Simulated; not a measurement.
## How far is PAW off for TiGa3?

```
Ti Ga
1.0
    -1.86319    1.90686    4.36700
     1.90686   -1.86319    4.36700
     1.88214    1.88214   -4.34805
Ti Ga
1 3
Direct
  0.00000 0.00000 0.00000
  0.50000 0.50000 0.00000
  0.75000 0.25000 0.50000
  0.25000 0.75000 0.50000
```

Atom numbers follow the list: Ti1, Ga2, Ga3, Ga4.

The conventional cell has a = 5.385 Å, b = 5.332 Å, c = 5.098 Å, α = 90.00°, β = 121.07°, γ = 90.00°. Ti (atom 1) is surrounded by 12 Ga at 2.67 to 2.91 Å. Ga (atom 2) has 4 Ti at 2.67 to 2.69 Å and 8 Ga at 2.88 to 2.91 Å as nearest neighbours. Ga (atom 3) has 8 Ga at 2.67 to 2.91 Å and 4 Ti at 2.88 to 2.91 Å as nearest neighbours.

The geometry is COD entry 1522707, unchecked; take it as a test cell. The listed cell was then made from it by scaling, straining or moving an atom.

Spin polarisation is left out, and whether a magnetic state lies lower isn't shown here.

Levels of theory: DFT, PBEsol, PAW with the program's default frozen-core files, scalar-relativistic; DFT, PBEsol, all-electron PAW with datasets made for the crystal, scalar-relativistic.

For PAW: a Γ-centred 14×14×14 k mesh, Fermi–Dirac smearing of 0.05 eV, cutoff 420 eV, no spin polarisation; the PAW files were made with PBE, and the program remakes their frozen cores for this functional. The crystal-made all-electron datasets (AE datasets) take a cutoff of 280 eV at this cell. The runs share mesh, smearing and spin set-up. Plane-wave (PAW) pressures include the program's estimate of the Pulay term.

Stress and pressure are positive in compression.

The change that made this cell: equal xy, yz and zx engineering shear strains of +1 %.

In a metal, gradients converge slowly with the k mesh: the values move by tens of per cent from one mesh to another, at times in sign, so only the comparison on one mesh counts.

```tsv
quantity	PAW	AE datasets
pressure (GPa)	-3.13	-3.09
stress xx (GPa)	-3.51	-3.47
stress zz (GPa)	-2.37	-2.33
stress yz (GPa)	-0.78	-0.78
stress xz (GPa)	-0.78	-0.78
stress xy (GPa)	-1.06	-1.06
force on Ga3, y (eV/Å)	0.025	0.025
largest principal field gradient Vzz at Ti1 (10²¹ V/m²)	-1.55	-1.58
largest principal field gradient Vzz at Ga2 (10²¹ V/m²)	9.75	9.76
largest principal field gradient Vzz at Ga3 (10²¹ V/m²)	-2.65	-2.67
```

Time and hardware: of two timed runs behind this (inputs of 4 atoms), the shorter took 46 s of wall time and the longer 2.3 min, on one thread of Intel Xeon 6975P-C (Granite Rapids). Launch command: `dft run input.yaml --threads 1 --pin off --max-ram 4096MiB --backend cpu --events-out ev --progress --plain --runs-dir out`. The hosts were shared, and the program was a development build.
